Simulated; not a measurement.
## HfSiO4: S on an O site

Level of theory: PBE, no spin polarisation, scalar-relativistic; plane waves to 420 eV (PAW set soft_2), k-mesh 2×2×2.

The relaxed host crystal (Kohn–Sham gap 5.31 eV):

```
CELL_PARAMETERS angstrom
-3.32245 3.32245 3.00747
3.32245 -3.32245 3.00747
3.32245 3.32245 -3.00747
ATOMIC_POSITIONS crystal
Hf 0.00000 0.00000 0.00000
Hf 0.75000 0.25000 0.50000
Si 0.25000 0.75000 0.50000
Si 0.50000 0.50000 0.00000
O 0.13473 0.31894 0.81579
O 0.06894 0.75315 0.68421
O 0.06894 0.38473 0.31579
O 0.50315 0.31894 0.18421
O 0.68106 0.49685 0.81579
O 0.61527 0.93106 0.68421
O 0.24685 0.93106 0.31579
O 0.68106 0.86527 0.18421
```

Supercell of 36 atoms, rows of the matrix [[-1,0,-1],[0,1,1],[2,1,0]] times the cell vectors; S on an O site at (0.135, 0.319, 0.816) in fractions of the cell above. Atoms are relaxed at the host's cell.

Task: How does the lattice relax around the defect, and where do the electrons go?

Result: Distances from the S atom (Å), by shell of the perfect crystal:

```csv
shell,perfect crystal,"relaxed, charge 0"
1 Si,1.64,1.98
1 Hf,2.14,2.31
1 Hf,2.28,2.48
2 O,2.47 (2.45 to 2.49),2.58 (2.54 to 2.62)
```

```
charge  gap of the cell on the mesh (eV)           carriers
     0                              4.18  none in the bands
```

On this mesh the host's own supercell has a gap of 5.32 eV.

Formation energy of the neutral defect: 5.75 eV, taking atoms from and to the elements' standard states (no corrections for gases), so it belongs to those chemical potentials alone.

Caveats: semilocal functionals make gaps too small, which shifts levels too; small supercell, so energies and levels can be off by tenths of an eV; the atoms kept the symmetry of the start, so a distorted state could lie lower.

Time and hardware: 5 of the runs behind this (inputs of 12 to 36 atoms) needed 5.1 to 48 s of wall time each (median 11 s), on 8 threads of Arm Neoverse V1. Among them: PBE single point (36 atoms), 5.1 s; PBE cell relaxation (2 runs, 12 atoms), 6.7 to 13 s each; PBE relaxation (36 atoms), 48 s. Launch command: `dft run input.yaml --threads 8 --pin off --max-ram 16384MiB --backend cpu --events-out ev --progress --plain --runs-dir out`. Each time covers all that its run computed. The machines were shared with other jobs. The program was a development build.
